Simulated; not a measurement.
# CoPd: the effect of functional

The system is CoPd.

```
Pd Co
1.0
     1.31846    0.76121    4.20626
    -1.31846    0.76121    4.20626
     0.00000   -1.52242    4.20626
Pd Co
1 1
Direct
  0.50000 0.50000 0.50000
  0.00000 0.00000 0.00000
```

The cell comes from a database or a generator and needn't be the stable form of this composition.

The cell isn't the ideal one: volume scaled by 0.94.

Alike in all runs:

```yaml
Program: an electronic-structure code
Task: single point
Potentials_or_basis: built-in PAW
k_mesh: 11 × 11 × 11
Occupations: fermi-dirac, width 0.05 eV
Spin: collinear spin, ferromagnetic start
Starting_moments: "[0.0, 2.0] μB"
```

Question: One run gave: pressure 1.8 GPa; moment 2.16 μB. Which functional did it use?
A. PBEsol
B. LDA
C. r2SCAN

Answer: A.

| functional | cutoff | pressure (GPa) | moment (μB) |
| --- | --- | --- | --- |
| LDA | 420 eV (not typed: the program's choice for these potentials) | -5.2 | 2.14 |
| PBEsol | 420 eV (not typed: the program's choice for these potentials) | 1.8 | 2.16 |
| r2SCAN | 500 eV (not typed: the program's choice for these potentials) | 6.9 | 2.21 |

Caveats: the PAW data sets come from PBE, with cores solved anew for the run's functional, which leaves a small shift of forces and pressure; the magnetic or orbital state may not be the lowest (some runs).

Runs at the PBE level aren't shown here.

Wall time of the runs with 2 atoms in the input: LDA single point, 13 s; PBEsol single point, 13 s; r2SCAN single point, 39 s. They ran on one thread of Intel Xeon at 2.3 GHz. The times give a sense of scale, and aren't a controlled comparison. The hosts were shared with other jobs. The program was a development build.
